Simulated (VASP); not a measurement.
The system is ZrSe3.

```
Zr Se
1.0
     5.41090    0.00000    0.00000
     0.00000    3.74880    0.00000
    -1.22942    0.00000    9.36363
Zr Se
2 6
Direct
  0.28500 0.25000 0.65600
  0.71500 0.75000 0.34400
  0.76200 0.25000 0.55400
  0.23800 0.75000 0.44600
  0.45600 0.25000 0.17400
  0.54400 0.75000 0.82600
  0.88800 0.25000 0.16900
  0.11200 0.75000 0.83100
```

- Program: VASP 6.6.1
- Task: relaxation of cell and atoms
- Functional: rev-vdW-DF2
- Potentials or basis: VASP PAW PBE potentials, release 64 (Zr_sv, Se)
- Cutoff: 600 eV
- k mesh: 6 × 8 × 4
- Occupations: gaussian, width 0.03 eV
- Spin: no spin polarisation

At the start: pressure 1.9 GPa; volume 23.74 Å³/atom.

Question: Where does the relaxation end?

Answer: Over 20 steps the energy falls by 5.5 meV/atom and the volume is 23.87 Å³/atom (+0.5 %); space group P2_1/m (No. 11, to 0.05 Å).

Step by step:
| step | energy change (eV) | largest force (eV/Å) | pressure (GPa) | volume (Å³) |
| --- | --- | --- | --- | --- |
| 1 | 0.0000 | 0.6139 | 1.92 | 189.94 |
| 2 | 0.0278 | 0.5760 | -2.69 | 197.87 |
| 3 | -0.0377 | 0.1228 | -0.18 | 193.25 |
| 4 | -0.0377 | 0.1253 | -0.15 | 193.18 |
| 5 | -0.0413 | 0.0597 | -0.11 | 192.81 |
| 6 | -0.0422 | 0.0602 | -0.07 | 192.48 |
| 7 | -0.0429 | 0.0253 | -0.05 | 192.05 |
| 8 | -0.0429 | 0.0283 | -0.05 | 191.95 |
| 9 | -0.0431 | 0.0299 | 0.08 | 191.59 |
| 10 | -0.0431 | 0.0307 | 0.08 | 191.56 |
| 11 | -0.0433 | 0.0272 | 0.01 | 191.62 |
| 12 | -0.0433 | 0.0381 | -0.09 | 191.70 |
| 13 | -0.0434 | 0.0332 | -0.04 | 191.66 |
| 14 | -0.0436 | 0.0198 | -0.04 | 191.57 |
| 15 | -0.0438 | 0.0218 | -0.03 | 191.32 |
| 16 | -0.0439 | 0.0185 | 0.03 | 191.09 |
| 17 | -0.0439 | 0.0184 | 0.03 | 191.02 |
| 18 | -0.0440 | 0.0215 | -0.04 | 191.04 |
| 19 | -0.0440 | 0.0128 | -0.02 | 191.03 |
| 20 | -0.0440 | 0.0081 | -0.01 | 190.95 |

Final structure:
```
Zr Se
1.0
     5.42364    0.00000    0.00322
     0.00000    3.75137    0.00000
    -1.22669    0.00000    9.38462
Zr Se
2 6
Direct
  0.28540 0.25000 0.65814
  0.71460 0.75000 0.34186
  0.76303 0.25000 0.55544
  0.23697 0.75000 0.44456
  0.45125 0.25000 0.17241
  0.54875 0.75000 0.82759
  0.89151 0.25000 0.16577
  0.10849 0.75000 0.83423
```

Caveat: the PAW data sets were made with another functional, which shifts forces and pressure a little.

Timing: the rev-vdW-DF2 cell relaxation behind this (8 atoms in its input) took 69 min (wall time) on 4 MPI ranks of Intel Xeon Platinum 8488C (Sapphire Rapids). Launch command: `mpirun -np 4 vasp_std > vasp.out`. The host was shared, so the time is rough.
